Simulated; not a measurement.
Crystal: ZnPt.

```
Pt Zn
1.0
     2.86400    0.00000    0.00000
     0.00000    2.86400    0.00000
     0.00000    0.00000    3.51000
Pt Zn
1 1
Direct
  0.00000 0.00000 0.00000
  0.50000 0.50000 0.50000
```

* Program: an electronic-structure code
* Task: relaxation of cell and atoms
* Functional: LDA
* Potentials or basis: all-electron LAPW, scalar-relativistic
* Basis error allowed: 0.001 eV/atom
* k mesh: 9 × 9 × 8
* Occupations: fermi-dirac, width 0.05 eV
* Spin: no spin polarisation
* Hubbard terms: Pt d U = 2 eV

At the start: volume 14.40 Å³/atom.

How do energy, volume and symmetry change on relaxing?

Over 6 steps the energy falls by 31.5 meV/atom and the volume is 13.56 Å³/atom (-5.8 %); space group P4/mmm (No. 123, to 0.05 Å).

Step by step:
| step | energy change (eV) | largest force (eV/Å) | volume (Å³) |
| --- | --- | --- | --- |
| 1 | 0.0000 | 0.0000 | 28.79 |
| 2 | -0.0391 | 0.0000 | 26.26 |
| 3 | -0.0624 | 0.0000 | 27.24 |
| 4 | -0.0630 | 0.0000 | 27.14 |
| 5 | -0.0630 | 0.0000 | 27.13 |
| 6 | -0.0630 | 0.0000 | 27.13 |

Final structure:
```
CELL_PARAMETERS angstrom
2.82859 0.00000 0.00000
0.00000 2.82859 0.00000
0.00000 0.00000 3.39063
ATOMIC_POSITIONS crystal
Pt 0.00000 0.00000 0.00000
Zn 0.50000 0.50000 0.50000
```

Caveat: U is the effective U less J, on atomic orbitals that reach past the spheres; U without spin polarisation on a metal has little footing; the U is typed as a test and isn't derived for this compound.

Run time: the LDA+U cell relaxation behind this (2 atoms in its input) took 2 min of wall time on one thread of Arm Neoverse V2, with a peak memory of 0.51 GiB. The command was `dft run input.yaml --threads 1 --pin off --max-ram 3072MiB --backend cpu --events-out ev --progress --plain --runs-dir out`. The host was shared, so the time is rough. The program was a development build.
